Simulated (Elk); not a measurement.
# S L2,3-edge absorption of YS

```
Y S
1.0
     0.00000    2.74365    2.74365
     2.74365    0.00000    2.74365
     2.74365    2.74365    0.00000
Y S
1 1
Direct
  0.50000 0.50000 0.50000
  0.00000 0.00000 0.00000
```

Atoms are numbered in the order listed.

The cell is COD entry 1539528, as deposited and not checked against the literature; nothing was relaxed.

Spin polarisation is left out, and whether a magnetic state lies lower isn't shown here.

Computed with Elk 11.2.3 with local patches, DFT, PBE, all-electron APW+lo, Dirac cores, scalar-relativistic bands with second-variational spin-orbit coupling.

Settings: a Γ-centred 9×9×9 k mesh, Fermi–Dirac smearing of 0.272 eV, R·Kmax = 8 on the mean sphere radius, lmax = 10, no spin polarisation; Elk's stock basis has no local orbital for empty d or f shells, so empty levels can lie too high; no run of a second program bears this one out, and levels, gaps and moments can depend on Elk's basis and start; second-variational spin–orbit splittings of p shells run somewhat low.

The S 2p shell is put among the bands by a local orbital, and Im ε is summed over dipole transitions between independent particles: no core hole and no many-body shifts, Lorentzian width 0.27 eV, then smoothed by a Gaussian of σ = 0.45 eV. The mean is that of the xx, yy and zz components. Energies count from the threshold (the core level to the lowest empty state), 151 eV on the Kohn–Sham scale; measured edges lie higher. Transitions from the deeper spin–orbit partner start 1.3 eV higher, and overlap the range shown. Heights depend on the basis, and the smearing of the occupations adds weight just under the threshold. Peak positions grow less certain, by 1 to 2 eV, past some 12 eV over an onset, and fine ripples come from the finite k mesh.

Intensity scaled to 100 at the maximum of the mean:

```tsv
E − threshold (eV)	mean
-1.5	5
-0.9	7
-0.3	12
0.3	21
0.9	33
1.5	48
2.1	65
2.7	79
3.3	95
3.8	100
4.4	90
5.0	75
5.6	62
6.2	51
6.8	46
7.4	49
8.0	52
8.6	57
9.2	57
9.8	54
10.4	50
11.0	50
11.6	63
12.2	82
12.7	93
13.3	96
13.9	85
14.5	76
15.1	72
15.7	68
16.3	64
16.9	67
17.5	72
```

Q: List the distinct peaks of the mean spectrum (prominence of 5 units or more within this range), on the full energy grid.

A: 3.7 eV (100), 8.9 eV (58), 13.2 eV (97).

Time and hardware: the Elk run behind this (2 atoms in its input) took 2 min (wall time) on one thread (processor not recorded).
